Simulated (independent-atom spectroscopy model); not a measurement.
Line intensities are computed for a thin foil, without absorption or detector efficiency. Only a fixed set of main lines is modelled (Kα, Kβ; from Sc Lℓ, Lη, Lα, Lβ1-4,6,15, Lγ1-3; from Gd Mα and Mβ, which are rough), and Siegbahn partners within 80 eV are merged at their weighted mean. Lines under 0.5 % are left out. Conditions: 120 keV beam, spectrum up to 40 keV.

Question: Every element of the compound shows at least one peak. Which elements are present, and in what ratio?

```
energy (keV)  relative intensity
       0.525                79.6
       1.120                 4.7
       1.155                 1.8
       1.282               100.0
       1.317                42.3
       1.384                 5.9
       3.313                24.5
       3.485                0.84
       3.590                 2.8
       3.936                22.2
       4.221                10.0
       4.292                 4.1
       4.508                 3.1
       4.803                 1.4
       5.065                0.88
      10.532                72.8
      11.724                10.6
      28.317                 1.5
      28.612                 2.8
      32.276                0.81
```

In this model the signal per atom, relative to the largest, is 0.531 for the peak at 0.525, 1.00 for the peak at 1.282, 0.978 for the peak at 3.313, 0.889 for the peak at 3.936.

Answer: KAs₄IO₆. Assignments: 0.525 O Kα1,2, 1.120 As Lℓ, 1.155 As Lη, 1.282 As Lα1,2, 1.317 As Lβ1, 1.384 As Lβ3,4, 3.313 K Kα1,2, 3.485 I Lℓ, 3.590 K Kβ1,3, 3.936 I Lα1,2, 4.221 I Lβ1, 4.292 I Lβ3,4, 4.508 I Lβ2,15, 4.803 I Lγ1, 5.065 I Lγ2,3, 10.532 As Kα1,2, 11.724 As Kβ1,3, 28.317 I Kα2, 28.612 I Kα1, 32.276 I Kβ1,3. Intensity over signal per atom gives O 79.6/0.531 ≈ 150, As 100.0/1.00 ≈ 100, K 24.5/0.978 ≈ 25, I 22.2/0.889 ≈ 25, in the ratio 6 : 4 : 1 : 1.
